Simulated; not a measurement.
Ba₂MgB₆O₁₂: do the settings matter for the field gradients?

Cell: a Materials Project structure (computed, not necessarily an observed phase), atoms as given.

Space group R-3:H (No. 148); a = 7.1494, c = 17.0625 Å, γ = 120.00°.

```
site  Wyckoff  site symmetry       x       y       z
  Ba       6c             3.  0.0000  0.0000  0.7910
  Mg       3a            -3.  0.0000  0.0000  0.0000
   B      18f              1  0.2239  0.1673  0.4115
 O10      18f              1  0.6737  0.1020  0.4125
 O16      18f              1  0.0539  0.2151  0.4116
```

One atom of each set is listed; the run and its k-mesh use a cell of 21 atoms with edges of 7.03, 7.03, 7.03 Å.

Reference run. Computed with an electronic-structure code: DFT, PBE, plane waves and PAW, scalar-relativistic, 420 eV cutoff, Γ-centred 4×4×4 k-points, Fermi–Dirac smearing 0.02 eV.

Task: The input is changed as follows: `hamiltonian.xc`: pbe → r2scan; `kpoints.mp_grid.grid`: [4, 4, 4] → [1, 1, 1]. What happens to V_zz (10²¹ V/m²) and η?

Result: 

```csv
site,V_zz reference,η reference,V_zz changed,η changed
Ba,4.90,0.00,5.21,0.00
Mg,-0.69,0.00,-0.73,0.00
B,2.42,0.68,2.53,0.72
O10,-6.27,0.34,-6.32,0.33
O16,7.89,0.44,7.71,0.52
```

The largest change of V_zz is on Ba, from 4.90 to 5.21. The whole tensor moves most on O16, by 0.52 along its most changed direction. In per cent, |V_zz| changes by +6 on Ba, +6 on Mg, +4 on B, -2 to +1 on O (all sites that start above 0.5). The cutoff that the program takes moves with it, from 420 to 500 eV. At these positions the changed run has forces up to 0.5 eV/Å, so its atoms aren't at their own equilibrium. Its pressure is -4 GPa, against 0 GPa in the reference run. SCF iterations: 8 and 8. In the changed run the k-mesh is coarser than the standard one, so its values aren't converged ones.

On the reference run: Without spin–orbit coupling (the program notes it for Ba) the gradients can shift by some per cent, and by up to a factor of two, as the program warns.

Cost: of two timed runs behind this (inputs of 21 atoms), the shorter needed 20 s of wall time and the longer 35 s, on one thread of Arm Neoverse V1. Launch command: `dft run input.yaml --threads 1 --pin off --max-ram 2560MiB --backend cpu --events-out ev --progress --plain --runs-dir out`. The hosts were shared, and the program was a development build.
